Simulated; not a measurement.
The system is Se.

```xyz
3
Lattice="4.3662 0.0000 0.0000 -2.1831 3.7812 0.0000 0.0000 0.0000 4.9536" Properties=species:S:1:pos:R:3 pbc="T T T"
Se    1.6910    2.9289    0.0000
Se   -0.4921    0.8523    3.3024
Se    0.9841    0.0000    1.6512
```

```yaml
Program: an electronic-structure code
Task: relaxation of cell and atoms
Functional: PBEsol
Dispersion: D4
Potentials_or_basis: built-in PAW
Cutoff: "420 eV (not typed: the program's choice for these potentials)"
k_mesh: 7 × 7 × 6
Occupations: fermi-dirac, width 0.05 eV
Spin: no spin polarisation
```

At the start: volume 27.26 Å³/atom.

Where does the relaxation end?

It ends after 8 steps and the volume is 22.87 Å³/atom (-16.1 %); space group P3_121 (No. 152, to 0.05 Å).

Step by step:
| step | energy change (eV) | largest force (eV/Å) | volume (Å³) |
| --- | --- | --- | --- |
| 1 | 0.0000 | 0.2832 | 81.78 |
| 2 | -0.0955 | 0.3032 | 72.79 |
| 3 | -0.1487 | 0.1855 | 67.63 |
| 4 | -0.1628 | 0.0528 | 68.22 |
| 5 | -0.1635 | 0.0029 | 68.76 |
| 6 | -0.1636 | 0.0043 | 68.59 |
| 7 | -0.1636 | 0.0010 | 68.61 |
| 8 | -0.1626 | 0.0008 | 68.61 |

Final structure:
```
Se
1.0
     3.92641    0.00000    0.00000
    -1.96320    3.40037    0.00000
     0.00000    0.00000    5.13862
Se
3
Direct
  0.74250 0.74250 0.00000
  0.00000 0.25750 0.66667
  0.25750 0.00000 0.33333
```

Caveat: the volume moved by over 15 %; the plane-wave basis is chosen anew once the cell has moved, so the energies of steps on either side of that aren't comparable; the volume moved by -16 % from the deposited cell, more than functionals usually miss; the PAW data sets come from PBE, with cores solved anew for the run's functional, which leaves a small shift of forces and pressure.

The PBEsol+D4 cell relaxation behind this (3 atoms in its input) took 50 s of wall time on 2 threads of Intel Xeon at 2.5 GHz (Skylake/Cascade Lake), with a peak memory of 0.39 GiB. Launch command: `dft run input.yaml --threads 2 --pin off --max-ram 5632MiB --backend cpu --events-out ev --progress --plain --runs-dir out`. The host was shared, so the time is rough. The program was a development build.
